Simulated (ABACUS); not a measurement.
# HgS (P3_221) in ABACUS: further runs

The runs below take HgS through single point, with PBEsol, LDA.

All numbers are computed with ABACUS 3.10.1; they aren't measurements. Logs are shortened: lines on timing, memory, paths and dates and some standing lists are left out, and cuts for length are marked.

### Step 1. Starting point

The structure is trigonal, space group P3_221 (No. 154). Conventional cell: a = 4.145 Å, b = 4.145 Å, c = 9.496 Å, α = 90.00°, β = 90.00°, γ = 120.00°. Hg (site symmetry 2) has 2 S at 2.37 Å as nearest neighbours. S (site symmetry 2) has 2 Hg at 2.37 Å as nearest neighbours.

Measurements of this composition are mostly on another form, of space group No. 152.

### Step 2. Single point, PBEsol

Contents of run_abacus.py:

```python
"""ABACUS run from a structure file: ASE reads it, the script writes STRU, KPT and INPUT."""
import re
import subprocess
import spglib
from ase import Atoms
from ase.io import read
from ase.units import Bohr

atoms = read("HgS.cif")
cell, frac, numbers = spglib.standardize_cell((atoms.cell[:], atoms.get_scaled_positions(), atoms.numbers), to_primitive=True, symprec=1e-4)
atoms = Atoms(numbers=numbers, cell=cell, scaled_positions=frac, pbc=True)  # the primitive cell
atoms = atoms[(-atoms.numbers).argsort(kind="stable")]  # ABACUS lists atoms element by element
pseudo = {'Hg': '80_Hg_20_1.9_2.5_pbe_n_v1.0.upf', 'S': '16_S_6_1.8_1.9_pbe_n_v1.0.upf'}
orbital = {}
magmoms = None
kmesh = [6, 6, 2]
params = {
    'suffix': 'HgS',
    'calculation': 'scf',
    'basis_type': 'pw',
    'pseudo_dir': './',
    'symmetry': 1,
    'dft_functional': 'pbesol',
    'ecutwfc': 66,
    'pseudo_rcut': 7,
    'nspin': 1,
    'nbands': 53,
    'ks_solver': 'dav',
    'smearing_method': 'fd',
    'smearing_sigma': 0.00367493,
    'scf_thr': 1e-08,
    'scf_nmax': 100,
    'mixing_type': 'broyden',
    'mixing_beta': 0.7,
    'cal_force': 1,
    'cal_stress': 1,
    'out_chg': 1,
    'kpar': 4,
}

symbols = atoms.get_chemical_symbols()
elements = list(dict.fromkeys(symbols))
lines = ["ATOMIC_SPECIES"] + [f"{e} {atoms.get_masses()[symbols.index(e)]:.4f} {pseudo[e]}" for e in elements]
if orbital:
    lines += ["", "NUMERICAL_ORBITAL"] + [orbital[e] for e in elements]
lines += ["", "LATTICE_CONSTANT", f"{1 / Bohr:.10f}", "", "LATTICE_VECTORS"]
lines += [" ".join(f"{x:.10f}" for x in v) for v in atoms.cell]
lines += ["", "ATOMIC_POSITIONS", "Direct"]
for e in elements:
    lines += ["", e, "0.0", str(symbols.count(e))]
    for i, p in enumerate(atoms.get_scaled_positions(wrap=False)):
        if symbols[i] == e:
            mag = "" if magmoms is None else " mag " + " ".join(str(x) for x in (magmoms[i] if isinstance(magmoms[i], list) else [magmoms[i]]))
            lines.append(" ".join(f"{x:.10f}" for x in p) + " 1 1 1" + mag)
open("STRU", "w").write("\n".join(lines) + "\n")
open("KPT", "w").write("K_POINTS\n0\nGamma\n%d %d %d 0 0 0\n" % tuple(kmesh))
open("INPUT", "w").write("INPUT_PARAMETERS\n" + "".join(f"{k:<20s}{v}\n" for k, v in params.items()))

done = subprocess.run(['mpirun', '-np', '4', 'abacus'])
if done.returncode:
    raise SystemExit(done.returncode)
log = open("OUT.HgS/running_scf.log").read()
print("final energy (eV):", re.findall(r"FINAL_ETOT_IS (\S+)", log))
```

Contents of HgS.cif:

```cif
data_HgS
_cell_length_a 4.14500000
_cell_length_b 4.14500000
_cell_length_c 9.49600000
_cell_angle_alpha 90.00000000
_cell_angle_beta 90.00000000
_cell_angle_gamma 120.00000000
_space_group_name_H-M_alt 'P3_221'
_space_group_name_Hall 'P 32 2"'
_space_group_IT_number 154
loop_
_space_group_symop_operation_xyz
'x,y,z'
'-y,x-y,z+2/3'
'-x+y,-x,z+1/3'
'y,x,-z'
'x-y,-y,-z+1/3'
'-x,-x+y,-z+2/3'
loop_
_atom_site_label
_atom_site_type_symbol
_atom_site_symmetry_multiplicity
_atom_site_Wyckoff_symbol
_atom_site_fract_x
_atom_site_fract_y
_atom_site_fract_z
_atom_site_occupancy
Hg1 Hg 3 a 0.2802000000 0.2802000000 0.0000000000 1
S1 S 3 b 0.5111000000 0.5111000000 0.5000000000 1
```

Potentials or basis: SPMS ONCV 1.0 PBE, plane waves.

Run with:

```sh
> OMP_NUM_THREADS=1 python run_abacus.py > log
```

running log:

```text
ABACUS v3.10.1

               Atomic-orbital Based Ab-initio Computation at UStc

 ------------------------------------------------------------------------------------

 READING GENERAL INFORMATION
                           global_out_dir = OUT.HgS/
                           global_in_card = INPUT
                               pseudo_dir = ./
                              orbital_dir =
                                    DSIZE = 4
                                    GSIZE = 1

 READING UNITCELL INFORMATION
                                    ntype = 2
                  lattice constant (Bohr) = 1.88973
              lattice constant (Angstrom) = 1

 READING ATOM TYPE 1
                               atom label = Hg
                      L=0, number of zeta = 1
                      L=1, number of zeta = 1
                      L=2, number of zeta = 1
             number of atom for this type = 3

 READING ATOM TYPE 2
                               atom label = S
                      L=0, number of zeta = 1
                      L=1, number of zeta = 1
                      L=2, number of zeta = 1
             number of atom for this type = 3

                        TOTAL ATOM NUMBER = 6
DIRECT COORDINATES
    atom                   x                   y                   z     mag                  vx                  vy                  vz
taud_Hg1            0.2802000000        0.2802000000        0.0000000000  0.0000        0.0000000000        0.0000000000        0.0000000000
taud_Hg2            0.7198000000        0.0000000000        0.6666666667  0.0000        0.0000000000        0.0000000000        0.0000000000
taud_Hg3            0.0000000000        0.7198000000        0.3333333333  0.0000        0.0000000000        0.0000000000        0.0000000000
taud_S1            0.5111000000        0.5111000000        0.5000000000  0.0000        0.0000000000        0.0000000000        0.0000000000
taud_S2            0.4889000000        0.0000000000        0.1666666667  0.0000        0.0000000000        0.0000000000        0.0000000000
taud_S3            0.0000000000        0.4889000000        0.8333333333  0.0000        0.0000000000        0.0000000000        0.0000000000

                          Volume (Bohr^3) = 953.492
                             Volume (A^3) = 141.293

 Lattice vectors: (Cartesian coordinate: in unit of a_0)
               +4.145                  +0                  +0
              -2.0725            +3.58968                  +0
                   +0                  +0              +9.496
 Reciprocal vectors: (Cartesian coordinate: in unit of 2 pi/a_0)
            +0.241255           +0.139288                  -0
                   -0           +0.278577                  -0
                   +0                  -0           +0.105307
 The esolver type has been set to : ksdft_pw

                PAO radial cut off (Bohr) = 7

 Read in pseudopotential file is 80_Hg_20_1.9_2.5_pbe_n_v1.0.upf
                     pseudopotential type = NC
          exchange-correlation functional = PBE
                 nonlocal core correction = 1
                        valence electrons = 20
                                     lmax = 3
                           number of zeta = 4
                     number of projectors = 7
                           L of projector = 0
                           L of projector = 0
                           L of projector = 1
                           L of projector = 1
                           L of projector = 2
                           L of projector = 2
                           L of projector = 3
 XC functional updated to : pbesol
          exchange-correlation functional = PBESOL
                PAO radial cut off (Bohr) = 7

 Read in pseudopotential file is 16_S_6_1.8_1.9_pbe_n_v1.0.upf
                     pseudopotential type = NC
          exchange-correlation functional = PBE
                 nonlocal core correction = 1
                        valence electrons = 6
                                     lmax = 2
                           number of zeta = 2
                     number of projectors = 6
                           L of projector = 0
                           L of projector = 0
                           L of projector = 1
                           L of projector = 1
                           L of projector = 2
                           L of projector = 2
 XC functional updated to : pbesol
          exchange-correlation functional = PBESOL
     initial pseudo atomic orbital number = 42

 SETUP THE ELECTRONS NUMBER
            electron number of element Hg = 20
      total electron number of element Hg = 60
             electron number of element S = 6
       total electron number of element S = 18
            AUTOSET number of electrons:  = 78
                           occupied bands = 39
                                   NBANDS = 53
                                   NLOCAL = 54

%%%%%%%%%%%%%%%%%%%%%%%%%%%%%%%%%%%%%%%%%%%%%%%%%%%%%%%%%%%%%%%%%%%%%%%%%%%%%%%%%%%%%%%%%%%%%%%%%%%%%%%%%%
 Warning: the number of valence electrons in pseudopotential > 12 for Hg: [Xe] 4f14 5d10 6s2
 Pseudopotentials with additional electrons can yield (more) accurate outcomes, but may be less efficient.
[... 100 lines left out ...]
       5 -0.16666667  0.33333333  0.00000000  0.0833       7
       6  0.50000000  0.33333333  0.00000000  0.1667       8
       7  0.33333333  0.33333333  0.00000000  0.0278      14
       8  0.00000000  0.00000000  0.50000000  0.0139      36
       9 -0.16666667  0.16666667  0.50000000  0.0833      37
      10 -0.33333333  0.33333333  0.50000000  0.0833      38
      11  0.50000000  0.50000000  0.50000000  0.0417      39
      12 -0.16666667  0.33333333  0.50000000  0.0833      43
      13  0.50000000  0.33333333  0.50000000  0.1667      44
      14  0.33333333  0.33333333  0.50000000  0.0278      50

                               nkstot now = 14
[... K-POINTS DIRECT COORDINATES: 14 rows ...]

           k-point number in this process = 4
       minimum distributed K point number = 3
[... stars of the k points ...]

[... K-POINTS CARTESIAN COORDINATES: 4 rows ...]

[... K-POINTS DIRECT COORDINATES: 4 rows ...]

 SETUP PLANE WAVES FOR WAVE FUNCTIONS
     energy cutoff for wavefunc (unit:Ry) = 66
              fft grid for wave functions = [ 45, 45, 96 ]
                    number of plane waves = 11343
                         number of sticks = 337

 PARALLEL PW FOR WAVE FUNCTIONS
     PROC   COLUMNS(POT)             PW
        1            337          11343
 --------------- sum -------------------
        1            337          11343

 SETUP NONLOCAL PSEUDOPOTENTIALS IN PLANE WAVE BASIS
 Hg non-local projectors:
 projector 1 L=0
 projector 2 L=0
 projector 3 L=1
 projector 4 L=1
 projector 5 L=2
 projector 6 L=2
 projector 7 L=3
 S non-local projectors:
 projector 1 L=0
 projector 2 L=0
 projector 3 L=1
 projector 4 L=1
 projector 5 L=2
 projector 6 L=2
      TOTAL NUMBER OF NONLOCAL PROJECTORS = 129

 Init Non-Local PseudoPotential table :
 Init Non-Local-Pseudopotential done.

                                     npwx = 8648

 Make real space PAO into reciprocal space.
       max mesh points in Pseudopotential = 701
     dq(describe PAO in reciprocal space) = 0.01
                                    max q = 979

 number of pseudo atomic orbitals for Hg is 4
WARNING: norm of atomic wavefunction # 3 of atomic type Hg is 0.999986, renormalized
WARNING: norm of atomic wavefunction # 4 of atomic type Hg is 0.998859, renormalized

 number of pseudo atomic orbitals for S is 2
WARNING: norm of atomic wavefunction # 1 of atomic type S is 0.999996, renormalized
WARNING: norm of atomic wavefunction # 2 of atomic type S is 0.999693, renormalized

 -------------------------------------------
 SELF-CONSISTENT
 -------------------------------------------
                                 init_chg = atomic

 PW ALGORITHM --------------- ION=   1  ELEC=   1--------------------------------

 Notice: Threshold on eigenvalues was too large.
 hsover_error=0.78 > DRHO=0.377512
 Origin diag ethr = 0.01
 New diag ethr = 0.00048399

 Density error is 0.379479432924
                          Error Threshold = 0.000483989818468
----------------------------------------------------------
     Energy           Rydberg                 eV
----------------------------------------------------------
 E_KohnSham     -1045.1170892687     -14219.5474912287
 E_Harris       -1057.7157631901     -14390.9612438035
 E_Fermi        0.6952635358         9.4595456985
----------------------------------------------------------
[... 63 lines left out ...]
 Density error is 3.32146743214e-09
                          Error Threshold = 3.57010944896e-11
----------------------------------------------------------
     Energy           Rydberg                 eV
----------------------------------------------------------
 E_KohnSham     -1045.2555411698     -14221.4312259835
 E_KS(sigma->0) -1045.2555411655     -14221.4312259247
 E_Harris       -1045.2550416144     -14221.4244291835
 E_band         -104.4423616439      -1421.0112309332
 E_one_elec     -547.3217525235      -7446.6944736650
 E_Hartree      289.8062279150       3943.0160155310
 E_xc           -172.0698076146      -2341.1298373217
 E_Ewald        -615.6702089382      -8376.6229304104
 E_entropy(-TS) -0.0000000086        -0.0000001175
 E_descf        0.0000000000         0.0000000000
 E_exx          0.0000000000         0.0000000000
 E_Fermi        0.7115534860         9.6811818407
----------------------------------------------------------

 charge density convergence is achieved
 final etot is -14221.431226 eV
 EFERMI = 9.6811818407 eV

 STATE ENERGY(eV) AND OCCUPATIONS    NSPIN == 1
 1/4 kpoint (Cartesian) = 0.0000 0.0000 0.0000 (8621 pws)
       1       -105.363      0.0277778
       2       -105.363      0.0277778
       3       -105.363      0.0277778
       4       -53.8641      0.0277778
       5       -53.8641      0.0277778
       6       -53.8629      0.0277778
[... 210 lines left out ...]
      52        19.8276        0.00000
      53        20.0598        0.00000

------------------------------------------------------------------------------------------
 TOTAL-FORCE (eV/Angstrom)
------------------------------------------------------------------------------------------
                       Hg1        -0.0082991937        -0.0143746252         0.0000000000
                       Hg2         0.0165983875         0.0000000000         0.0000000000
                       Hg3        -0.0082991937         0.0143746252         0.0000000000
                        S1        -0.0845761678        -0.1464902197         0.0000000000
                        S2         0.1691523355         0.0000000000         0.0000000000
                        S3        -0.0845761678         0.1464902197         0.0000000000
------------------------------------------------------------------------------------------

----------------------------------------------------------------
 TOTAL-STRESS (KBAR)
----------------------------------------------------------------
         4.8512872800         0.0000000000        -0.0000000000
         0.0000000000         4.8512872799         0.0000000000
        -0.0000000000         0.0000000000         4.0414392030
----------------------------------------------------------------
 TOTAL-PRESSURE: 4.581338 KBAR

 --------------------------------------------
 !FINAL_ETOT_IS -14221.4312259834841825 eV
 --------------------------------------------
```

Run time: 1.9 min. Hardware: 4 MPI ranks of Intel Xeon at 2.50GHz (Skylake/Cascade Lake), shared host; peak memory 0.92 GiB.

What came out:

| Item | Value |
| --- | --- |
| Free energy | -14221.4312 eV |
| Pressure | 0.5 GPa |
| Largest force | 0.169 eV/Å |
| Band gap on the k mesh | 1.37 eV, direct |

Forces in eV/Å, atoms in the order of the input:
```
Hg  -0.008 -0.014  0.000
Hg   0.017  0.000  0.000
Hg  -0.008  0.014  0.000
S   -0.085 -0.146  0.000
S    0.169  0.000  0.000
S   -0.085  0.146  0.000
```

Caveat: the potentials were made for another functional, which shifts forces and pressure; spin-orbit coupling is left out, which moves the levels of the heavy elements. A k mesh can miss the band edges.

### Step 3. Single point, LDA

Contents of INPUT:

```
INPUT_PARAMETERS
suffix              HgS
calculation         scf
basis_type          pw
pseudo_dir          ./
latname             hexagonal
symmetry            1
dft_functional      pz
ecutwfc             40
pseudo_rcut         10
nspin               1
nbands              39
ks_solver           dav
smearing_method     fd
smearing_sigma      0.00367493
scf_thr             1e-08
scf_nmax            100
mixing_type         broyden
mixing_beta         0.7
cal_force           1
cal_stress          1
ecutrho             320
out_chg             1
kpar                4
```

Contents of STRU:

```
ATOMIC_SPECIES
Hg 200.5920 hg_lda_v1.uspp.F.UPF
S 32.0600 s_lda_v1.4.uspp.F.UPF

LATTICE_CONSTANT
7.8329147866

LATTICE_PARAMETERS
2.2909529554

ATOMIC_POSITIONS
Direct

Hg
0.0
3
0.2802000000 0.2802000000 0.0000000000 1 1 1
0.0000000000 0.7198000000 0.3333333333 1 1 1
0.7198000000 0.0000000000 0.6666666667 1 1 1

S
0.0
3
0.5111000000 0.5111000000 0.5000000000 1 1 1
0.0000000000 0.4889000000 0.8333333333 1 1 1
0.4889000000 0.0000000000 0.1666666667 1 1 1
```

Contents of KPT:

```
K_POINTS
0
Gamma
6 6 2 0 0 0
```

Potentials or basis: GBRV ultrasoft 1.5 LDA, plane waves.

Run with:

```sh
> OMP_NUM_THREADS=1 mpirun -np 4 abacus > log
```

It took 2.8 min on 4 MPI ranks of Intel Xeon at 2.50GHz (Skylake/Cascade Lake), shared host; peak memory 1.6 GiB.

Results (log left out):

```
Free energy            : -5372.6025 eV
Pressure               : -1.6 GPa
Largest force          : 0.070 eV/Å
Band gap on the k mesh : 1.34 eV, direct
```

Forces in eV/Å, atoms in the order of the input:
```
Hg  -0.017 -0.030  0.000
Hg  -0.017  0.030  0.000
Hg   0.035  0.000  0.000
S   -0.035 -0.061  0.000
S   -0.035  0.061  0.000
S    0.070  0.000  0.000
```

Stress tensor (GPa, compression positive):
```
-1.44  0.00  0.00
 0.00 -1.44  0.00
 0.00  0.00 -1.81
```

Levels at points of the mesh, in eV from the valence-band top:
```tsv
k point	band 24	band 25	band 26	band 27	band 28	band 29	band 30	band 31
(0.00, 0.00, 0.00)	-1.44	-0.32	0.00	0.00	1.34	3.19	3.19	4.74
(0.50, 0.50, 0.00)	-2.06	-1.10	-0.73	-0.66	1.62	2.86	2.90	3.24
(0.00, 0.00, 0.50)	-1.32	-0.08	0.00	0.00	2.23	2.23	2.79	4.70
(0.50, 0.50, 0.50)	-1.86	-1.78	-0.75	-0.69	1.92	2.61	2.97	3.92
```

Caveat: spin-orbit coupling is left out, which moves the levels of the heavy elements. A k mesh can miss the band edges.
